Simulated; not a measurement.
## ZrO₂: which input changes reach the field gradients?

Cell: a measured structure from the Crystallography Open Database (COD), taken as it stands.

```
CELL_PARAMETERS angstrom
3.59610 0.00000 0.00000
0.00000 3.59610 0.00000
0.00000 0.00000 5.17700
ATOMIC_POSITIONS crystal
Zr 0.00000 0.00000 0.00000
Zr 0.50000 0.50000 0.50000
O 0.00000 0.50000 0.20300
O 0.00000 0.50000 0.70300
O 0.50000 0.00000 0.29700
O 0.50000 0.00000 0.79700
```

Atoms are numbered from 1 in the order listed; like atoms form one site, named after its first atom.

Reference run. Level of theory: DFT, PBE, plane waves and PAW, scalar-relativistic, 420 eV cutoff, Γ-centred 8×8×6 k-points, Fermi–Dirac smearing 0.02 eV.

It gives V_zz (10²¹ V/m²) Zr 4.81 (η 0.00), O 0.89 (η 0.13). Each of these runs changes the input as listed (caps on SCF iterations aside):

A. hamiltonian.dispersion: not typed → d3bjatm; kpoints.mp_grid.shift: not typed → [0.5, 0.5, 0.5]
B. scf.mixing.algorithm: not typed → msr1; scf.mixing.beta: not typed → 0.5; scf.mixing.ndim: not typed → 8; scf.occupations.width: 0.02 → not typed; scf.occupations.method: fermi_dirac → tetrahedron

Q: How does each run end, and how far do the gradients move?

A: 

```
run  Zr V_zz (η)   O V_zz (η)  largest change of a gradient tensor, all atoms       note
  A  4.81 (0.00)  0.89 (0.13)                                            0.00  converged
  B  4.81 (0.00)  0.89 (0.13)                                            0.00  converged
```

None of them moves a gradient tensor by more than 0.01.

On the reference run: At this cell the PBE pressure is 5 GPa, so with PBE the cell would grow if it were relaxed. Without spin–orbit coupling (the program notes it for Zr) the gradients can shift by some per cent, and by up to a factor of two, as the program warns.

Timing: 3 timed runs behind this (inputs of 6 atoms) needed 4.3 to 5.7 s of wall time each, on one thread of Intel Xeon 6975P-C (Granite Rapids). Launch command: `dft run input.yaml --threads 1 --pin off --max-ram 3072MiB --backend cpu --events-out ev --progress --plain --runs-dir out`. The hosts were shared, so the times are rough. The program was a development build.
